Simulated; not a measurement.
RbTh₃F₁₃ — Rb-87 NMR of the central transition

Cell: a COD entry, ions relaxed with PBE at fixed cell.

Space group Pmc2_1 (No. 26); a = 8.1760, b = 7.4453, c = 8.6490 Å.

```
site  Wyckoff  site symmetry       x       y       z
  Rb       2b            m..  0.5000  0.8959  0.6950
 Th3       2a            m..  0.0000  0.8918  0.0001
 Th5       4c              1  0.7466  0.3968  0.8349
  F9       2a            m..  0.0000  0.6003  0.4594
 F11       2a            m..  0.0000  0.9671  0.7354
 F13       2b            m..  0.5000  0.7729  0.3690
 F15       4c              1  0.1968  0.8866  0.4575
 F19       4c              1  0.2581  0.8243  0.1434
 F23       4c              1  0.6957  0.5490  0.5972
 F27       2a            m..  0.0000  0.6372  0.1777
 F29       4c              1  0.8260  0.6963  0.8637
 F33       2b            m..  0.5000  0.5645  0.8485
```

One atom of each set is listed.

Computed with an electronic-structure code: DFT, PBE, plane waves and PAW, scalar-relativistic, 420 eV cutoff, Γ-centred 3×3×3 k-points, Fermi–Dirac smearing 0.02 eV.

Rb-87 has I = 3/2 and Q = 133.5 mb (Pyykkö 2018); at 18.8 T its Larmor frequency is ν₀ = 262.9 MHz. Only the quadrupole interaction is simulated: positions count from each site's isotropic chemical shift, and shift anisotropy, dipolar and J coupling are left out.

Simulated pattern of one Rb site (static powder, Gaussian broadening 6 kHz):

| offset (kHz) | height |
| --- | --- |
| -82.2 | 1 |
| -76.6 | 17 |
| -71.1 | 42 |
| -65.5 | 47 |
| -60.0 | 50 |
| -54.5 | 54 |
| -48.9 | 58 |
| -43.4 | 64 |
| -37.8 | 73 |
| -32.3 | 91 |
| -26.8 | 100 |
| -21.2 | 82 |
| -15.7 | 74 |
| -10.1 | 70 |
| -4.6 | 69 |
| 0.9 | 66 |
| 6.5 | 60 |
| 12.0 | 69 |
| 17.6 | 95 |
| 23.1 | 83 |
| 28.6 | 51 |
| 34.2 | 41 |
| 39.7 | 16 |
| 45.3 | 1 |

Task: Which |C_Q| and η does the pattern imply?

Result: The pattern spans 115 kHz before broadening and its centre of gravity is at -16.7 kHz, which fixes P_Q; the places of the horns and steps fix η. That gives P_Q = 13.3 MHz, |C_Q| = 12.8 MHz and η = 0.45. The sign of C_Q can't be read from the pattern.

Without spin–orbit coupling (the program notes it for Rb) the gradients can shift by some per cent, and by up to a factor of two, as the program warns.

Run time: a run of the calculation behind this (34 atoms in its input) took 3.7 min of wall time on one thread of Intel Xeon Platinum 8559C (Emerald Rapids). Launch command: `dft run input.yaml --threads 1 --pin off --max-ram 3072MiB --backend cpu --events-out ev --progress --plain --runs-dir out`. The host was shared with other jobs. The program was a development build.
